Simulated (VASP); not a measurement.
Runs of VASP 6.6.1 on ZrO2. It takes space group P2_1/c (No. 14, monoclinic). Conventional cell: a = 5.149 Å, b = 5.202 Å, c = 5.323 Å, α = 90.00°, β = 99.16°, γ = 90.00°. Zr (site symmetry 1) is surrounded by 7 O at 2.05 to 2.27 Å. O (site symmetry 1) is surrounded by 3 Zr at 2.05 to 2.16 Å. O (site symmetry 1) is surrounded by 4 Zr at 2.15 to 2.27 Å. 

```tsv
task	level	cell	k mesh	cutoff (eV)	smearing	gap on the mesh (eV)	pressure (GPa)	largest force (eV/Å)
band structure	revPBE	as given	5 × 5 × 5	520	fermi-dirac 0.05 eV	3.73	8.3	0.15
band structure	BLYP	as given	5 × 5 × 5	520	fermi-dirac 0.05 eV	3.73	-	-
relaxation of cell and atoms	revPBE	relaxed	4 × 4 × 4	600	fermi-dirac 0.05 eV	(b)	0.0	-
single point	PBE	as given	5 × 5 × 5	520	gaussian 0.011 eV	(a)	5.3	0.14
```

Alike in all rows: potentials or basis VASP PAW PBE potentials, release 64 (Zr_sv, O); no spin polarisation.

Estimate the missing entries.

(a) 3.69; (b) 3.68.

Caveats: the PAW data sets were made with another functional, which shifts forces and pressure a little (some runs); an odd mesh through Γ misses points on the zone boundary, where band edges often lie (some runs).

A k mesh can miss the band edges, and the runs leave out spin-orbit coupling on Zr.

Wall times with 12 atoms in the input: PBE single point, 3.3 min; revPBE band structure, 8.4 min; BLYP band structure, 19 min; revPBE cell relaxation, 48 min. They ran on one MPI rank of AMD EPYC 9R45 (Zen 5). Launch command: `mpirun -np 1 vasp_std > vasp.out`. Each time covers all that its run computed. The hosts were shared with other jobs.
